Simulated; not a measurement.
**Ga2AsP: the gap under pressure**

Ga2AsP, R3m, a = 3.922 Å, c = 19.226 Å. The structure is a Materials Project entry; whether it is the stable form wasn't checked. The program: PBEsol, PAW, 420 eV, Γ-centred 12×12×12 mesh on 4 atoms, Gaussian smearing 0.02 eV; no spin polarisation. Cell and atoms are relaxed at each pressure, and no other structure is tried, so the rows at high pressure may lie past a change of phase. The gap is sought over the whole zone. The pressures are the targets, met within 0.04 GPa.

| P (GPa) | gap y (eV) |
| --- | --- |
| -2.0 | 0.764 |
| 0.0 | 0.956 |
| 2.0 | 1.105 |
| 5.0 | ? |
| 10.0 | 1.054 |
| 20.0 | 0.870 |
| 40.0 | 0.555 |

Q: Fit y = E0 + αP + βP² to the other rows and predict the missing gap.

A: Least squares on the rows shown. y = 0.9347 + 0.01289 P − 0.0005723 P². So α = 12.9 meV/GPa, but the rows at 0 and 2 GPa alone give 75 meV/GPa, so the parabola doesn't give the slope at zero pressure. With a term in P³ added, the coefficient of P becomes 0.05397, 319 % more, which shows how far this figure hangs on the form. At P = 5.0 the fit asked for gives 0.985 eV. The run gave 1.155 eV, so the fit is 0.170 eV too low, within twice the rms miss on the fitted rows (0.095 eV): the form describes this series only roughly. Note that among the fitted rows a band edge sits at another point of the zone at 10, 20, 40 GPa than at zero pressure, so one curve spans more than one gap.

Spin-orbit coupling is left out; it would lift a valence top of As p states by 0.1 to 0.15 eV. Semilocal functionals give gaps under the measured ones; changes of the gap mostly carry over better.

Cost: 13 of the runs behind this (inputs of 4 atoms) took 21 s to 2.7 min of wall time each (median 58 s), on 1 to 4 threads of Intel Xeon 6975P-C (Granite Rapids) or Intel Xeon Platinum 8488C (Sapphire Rapids). Of these: PBEsol cell relaxation, 21 s on 4 threads. Launch command of the longest: `dft run input.yaml --threads 1 --pin off --max-ram 2560MiB --backend cpu --events-out ev --progress --plain --runs-dir out`. The hosts were shared, and the program was a development build.
